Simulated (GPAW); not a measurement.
Crystal: GaN.

```
CELL_PARAMETERS angstrom
3.18000 0.00000 0.00000
-1.59000 2.75396 0.00000
0.00000 0.00000 5.16600
ATOMIC_POSITIONS crystal
Ga 0.66667 0.33333 0.50000
Ga 0.33333 0.66667 0.00000
N 0.66667 0.33333 0.87500
N 0.33333 0.66667 0.37500
```

- Program: GPAW 26.7.0
- Task: relaxation of cell and atoms
- Functional: BLYP
- Dispersion: D3(BJ)
- Potentials or basis: PAW data sets generated in the run's folder for this functional
- Cutoff: 800 eV
- Basis: pw
- k mesh: 7 × 7 × 4
- Occupations: fermi-dirac, width 0.05 eV
- Spin: no spin polarisation

At the start: pressure 11.5 GPa; volume 11.31 Å³/atom.

Problem. How do energy, volume and symmetry change on relaxing?

Solution. Over 15 steps the energy falls by 24.5 meV/atom and the volume is 11.94 Å³/atom (+5.5 %); space group P6_3mc (No. 186, to 0.05 Å).

The path:
| step | energy change (eV) | largest force (eV/Å) | pressure (GPa) | volume (Å³) |
| --- | --- | --- | --- | --- |
| 1 | 0.0000 | 0.1689 | 11.51 | 45.24 |
| 2 | -0.0210 | 0.1031 | 10.06 | 45.52 |
| 3 | -0.0522 | 0.0062 | 7.43 | 46.04 |
| 4 | -0.0803 | 0.0760 | 4.11 | 46.76 |
| 5 | -0.0964 | 0.1032 | 0.60 | 47.60 |
| 6 | -0.0951 | 0.0456 | -2.49 | 48.41 |
| 7 | -0.0953 | 0.0425 | -2.43 | 48.39 |
| 8 | -0.0957 | 0.0367 | -2.31 | 48.36 |
| 9 | -0.0963 | 0.0284 | -2.13 | 48.31 |
| 10 | -0.0968 | 0.0183 | -1.89 | 48.24 |
| 11 | -0.0974 | 0.0074 | -1.61 | 48.16 |
| 12 | -0.0980 | 0.0040 | -1.28 | 48.08 |
| 13 | -0.0983 | 0.0130 | -0.91 | 47.98 |
| 14 | -0.0984 | 0.0191 | -0.48 | 47.87 |
| 15 | -0.0982 | 0.0181 | 0.02 | 47.74 |

Final structure:
```cif
data_structure
_symmetry_space_group_name_H-M 'P 1'
_symmetry_Int_Tables_number 1
_cell_length_a 3.2344
_cell_length_b 3.2344
_cell_length_c 5.2695
_cell_angle_alpha 90.000
_cell_angle_beta 90.000
_cell_angle_gamma 120.000
_cell_volume 47.74
loop_
_atom_site_label
_atom_site_type_symbol
_atom_site_fract_x
_atom_site_fract_y
_atom_site_fract_z
_atom_site_occupancy
Ga1 Ga 0.66667 0.33333 0.49939 1
Ga2 Ga 0.33333 0.66667 0.99939 1
N1 N 0.66667 0.33333 0.87565 1
N2 N 0.33333 0.66667 0.37564 1
```

Caveat: the data sets keep Ga 3d, Li 1s and Be 1s frozen, and some such compounds lay over 1.5 % in volume off other programs; the real-space grid changes only in steps as the cell moves.

The BLYP+D3(BJ) cell relaxation behind this (4 atoms in its input) needed 6.3 min of wall time on one thread of Intel Xeon Platinum 8175M (Skylake/Cascade Lake). The host was shared with other jobs.
